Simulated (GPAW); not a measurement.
ScAs:

```
As Sc
1.0
     0.00000    2.73200    2.73200
     2.73200    0.00000    2.73200
     2.73200    2.73200    0.00000
As Sc
1 1
Cartesian
  2.7320 2.7320 2.7320
  0.0000 0.0000 0.0000
```

```yaml
Program: GPAW 26.7.0
Task: relaxation of cell and atoms
Functional: RPBE
Potentials_or_basis: the program's PAW data sets (release 1.2.1) made for this functional
Cutoff: 600 eV
Basis: pw
k_mesh: 8 × 8 × 8
Occupations: fermi-dirac, width 0.05 eV
Spin: no spin polarisation
```

At the start: pressure 3.4 GPa; volume 20.39 Å³/atom.

Question: Where does the relaxation end?

Answer: Over 11 steps the energy falls by 8.3 meV/atom and the volume is 21.26 Å³/atom (+4.3 %); space group Fm-3m (No. 225, to 0.05 Å).

The path:
```
step  energy change (eV)  largest force (eV/Å)  pressure (GPa)  volume (Å³)
   1              0.0000                0.0000            3.38        40.78
   2             -0.0051                0.0000            2.78        41.05
   3             -0.0120                0.0000            1.73        41.53
   4             -0.0163                0.0000            0.44        42.17
   5             -0.0154                0.0000           -0.84        42.85
   6             -0.0155                0.0000           -0.80        42.83
   7             -0.0157                0.0000           -0.74        42.79
   8             -0.0159                0.0000           -0.65        42.74
   9             -0.0161                0.0000           -0.53        42.68
  10             -0.0164                0.0000           -0.39        42.60
  11             -0.0165                0.0000           -0.23        42.52
```

Final structure:
```
As Sc
1.0
     0.00000    2.77022    2.77022
     2.77022    0.00000    2.77022
     2.77022    2.77022    0.00000
As Sc
1 1
Direct
  0.50000 0.50000 0.50000
  0.00000 0.00000 0.00000
```

Caveat: the real-space grid changes only in steps as the cell moves.

Timing: the RPBE cell relaxation behind this (2 atoms in its input) took 2.2 min (wall time) on one thread of Arm Neoverse V2. The host was shared with other jobs.
